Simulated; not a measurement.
How fast does B move in WO3?

Method: DFT PBE, scalar-relativistic, plane waves, PAW. Settings: 420 eV cutoff, 3×3×3 k-mesh, Gaussian smearing of 0.02 eV, no spin polarisation.

Host crystal, relaxed:

```
W O
1.0
     3.82613    0.00000    0.00000
     0.00000    3.82613    0.00000
     0.00000    0.00000    3.82613
W O
1 3
Direct
  0.00000 0.00000 0.00000
  0.00000 0.00000 0.50000
  0.00000 0.50000 0.00000
  0.50000 0.00000 0.00000
```

In a supercell of 16 host sites with charge +1, interstitial B hops to an equivalent place, moving 0.70 Å. Climbing-image nudged elastic band at fixed cell; the order of the saddle wasn't checked, and the small cell leaves errors of about a tenth of an eV. Both ends share most of their nearest neighbours, so the atom only shifts within one site or cage, and diffusion needs further steps that weren't computed.

Spin-orbit coupling is left out, which matters for the bands and energies of heavy elements.

```
image path (Å) E − E(0) (eV)
    0      0.00          0.000
    1      0.44          0.194
    2      0.89          1.039
    3      1.33          1.489
    4      1.78          1.039
    5      2.22          0.194
    6      2.67          0.000
```

Question: What are the barriers forward and back, and what attempt frequency does the shape suggest?

Answer: Forward 1.49 eV, back 1.49 eV, the ends being level. For a sinusoidal profile E_b sin²(πx/l), with the B atom alone moving, ν = (1/l)√(E_b/2m) = 3.7×10¹³ s⁻¹, within an order of magnitude of the customary 10¹³ s⁻¹; a true prefactor needs the vibrations at the minimum and at the saddle.

Question: With ν = 10¹³ s⁻¹, give the forward jump rate along this one path, the wait 1/k for that jump, the diffusivity D ≈ l²k and the distance √(Dt) covered in an hour at 300, 600 and 1000 K, taking the host as solid throughout.

Answer: k = ν exp(−E_b/k_BT):
| T (K) | k (1/s) | wait (s) | D (cm²/s) | √(Dt) in 1 h (nm) |
| --- | --- | --- | --- | --- |
| 300 | 9.8×10⁻¹³ | 1.0×10¹² | 4.8×10⁻²⁹ | 4.2×10⁻⁶ |
| 600 | 3.1 | 0.32 | 1.5×10⁻¹⁶ | 7.5 |
| 1000 | 3.1×10⁵ | 3.2×10⁻⁶ | 1.6×10⁻¹¹ | 2364 |

D = l²k holds for six equivalent jumps in three dimensions (z l²k/6) and is a scale otherwise. Long-range transport needs a connected net of such jumps, and traps slow it. D is that of an interstitial already there. An error of 0.1 eV in the barrier changes k by a factor of 48 at 300 K and 3.2 at 1000 K.

Cost: 1 run of about 33 core-minutes, on Arm Neoverse V1 (shared hosts).